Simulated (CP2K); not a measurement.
Runs of CP2K 2026.2 on TiSi. It takes space group Cmmm (No. 65, orthorhombic). Conventional cell: a = 3.632 Å, b = 4.235 Å, c = 3.804 Å, α = 90.00°, β = 90.00°, γ = 90.00°. Ti (site symmetry mmm) has 8 Si at 2.63 to 2.85 Å and 4 Ti at 2.79 Å as nearest neighbours. Si (site symmetry mmm) is surrounded by 8 Ti at 2.63 to 2.85 Å and 4 Si at 2.79 Å. The cell comes from a database or a generator and needn't be the stable form of this composition.

```csv
potentials or basis,quickstep method,MIXING ALPHA,ADDED_MOS,CUTOFF of the grids,gap on the mesh (eV),pressure (GPa)
"POTENTIAL_UZH Ti GTH-PBE-q12, Si GTH-PBE-q4; DZVP-MOLOPT-PBE-GTH basis",GPW,0.4,[13],450 Ry,none,-0.3
"POTENTIAL_UZH Ti GTH-PBE-q12, Si GTH-PBE-q4; ccGRB-D basis",GPW,0.4,[13],450 Ry,none,(a)
all electrons (GAPW); pob-TZVP-rev2 basis,GAPW,0.2,[13],500 Ry,none,(b)
all electrons (GAPW); pob-DZVP-rev2 basis,GAPW,0.2,[13],500 Ry,none,-0.9
"POTENTIAL_UZH Ti GTH-PBE-q12, Si GTH-PBE-q4; TZV2P-MOLOPT-PBE-GTH basis",GPW,0.4,[13],450 Ry,none,-0.1
"GTH_POTENTIALS Ti GTH-PBE-q12, Si GTH-PBE-q4; DZVP-MOLOPT-SR-GTH basis",GPW,0.4,[13],450 Ry,none,0.6
"GTH_POTENTIALS Ti GTH-PBE-q12, Si GTH-PBE-q4; TZVP-MOLOPT-SR-GTH, TZVP-MOLOPT-GTH basis",GPW,0.4,[13],450 Ry,none,0.1
"POTENTIAL_UZH Ti GTH-PBE-q12, Si GTH-PBE-q4; TZVP-MOLOPT-PBE-GTH basis",GPW,0.4,[13],450 Ry,none,-0.1
"GTH_POTENTIALS Ti GTH-PBE-q12, Si GTH-PBE-q4; SZV-MOLOPT-SR-GTH basis",GPW,0.4,[6],450 Ry,none,7.6
```

Alike in all rows: task single point; level PBE; no spin polarisation; cell as given; k mesh 10 × 10 × 7; smearing fermi-dirac 0.05 eV.

Question: Estimate the missing entries.

Answer: (a) 1.8; (b) -2.8.

Caveats: the basis of atomic orbitals isn't converged, which shifts pressures, moduli and gaps; all-electron without relativistic terms, which shifts volumes and levels from the 3d row on (some runs); a minimal basis gives rough bond lengths, pressures and levels (some runs).

A gap of «none» marks a metal or a gap under the smearing width.

The runs don't all hold the same shells in valence.

Time and hardware: 9 timed runs behind this (PBE single point; inputs of 2 atoms) took 14 s to 2.7 min of wall time each (median 66 s), on one thread of Arm Neoverse V2. Launch command: `OMP_NUM_THREADS=1 cp2k.psmp -i tisi_scf.inp -o tisi_scf.out`. The hosts were shared, so the times are rough.
